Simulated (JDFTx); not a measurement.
**HfSeS under changes of volume**

One of the cells (24.858 Å³/atom); the others are scaled copies at fixed shape and fractional positions:

```
Hf Se S
1.0
     3.70204    0.00000    0.00000
    -1.85102    3.20606    0.00000
     0.00000    0.00000    6.28316
Hf Se S
1 1 1
Direct
  0.00000 0.00000 0.98812
  0.33333 0.66667 0.24248
  0.66667 0.33333 0.76939
```

The cell comes from a database or a generator and needn't be the stable form of this composition.

* Program: JDFTx 1.7.0 (patched build)
* Functional: PBEsol
* Potentials or basis: PseudoDojo-SR-PBEsol-0.4.1-standard with smoothed tails
* Cutoff: 1170 eV
* Density cutoff: 9361 eV
* k mesh: 8 × 8 × 5
* Occupations: fermi-dirac, width 0.05 eV
* Spin: no spin polarisation

```csv
volume (Å³/atom),energy over the lowest point (meV/atom),pressure (GPa),gap on the mesh (eV),largest force (eV/Å)
23.367,13.75,4.3,0.63,0.836
23.864,3.73,2.2,0.67,0.552
24.361,0.00,0.2,0.71,0.287
24.858,1.95,-1.5,0.75,0.087
25.355,?,?,?,?
25.853,20.70,-4.5,0.81,0.471
26.350,36.56,-5.7,0.83,0.660
```

**Question.** What does the run at 25.355 Å³/atom give?

**Answer.** Energy over the lowest point 9.01 meV/atom; pressure -3.1 GPa; gap on the mesh 0.78 eV; largest force 0.267 eV/Å.

Worked out: A Birch-Murnaghan fit of order 3 (a polynomial in V^(-2/3)) to the other rows has its minimum at 24.43 Å³/atom with B0 = V·E''(V) = 88 GPa and B' = 4.1 at fixed shape and positions, which overstates the stiffness. It gives 9.00 meV/atom at 25.355 Å³/atom, against the run's 9.01, and -dE/dV = -3.0 GPa, against -3.1. A parabola through the other rows of the gap, of slope 1.52 eV per unit of ln V there, gives 0.78 eV, against the run's 0.78.

Energies are extrapolated to zero smearing.

Caveats: spin-orbit coupling is left out, which moves the levels of the heavy elements; an odd mesh through Γ misses points on the zone boundary, where band edges often lie; this functional lacks dispersion, which binds the layers, so the pressure and a relaxed spacing across them are unreliable.

Run times: 7 timed runs behind this (PBEsol equation of state; inputs of 3 atoms) needed 7 to 7.6 min of wall time each (median 7.4 min), on one thread of Arm Neoverse V2. Launch command: `jdftx -c 1 -i HfSeS.in -o HfSeS.out`. The hosts were shared, so the times are rough.
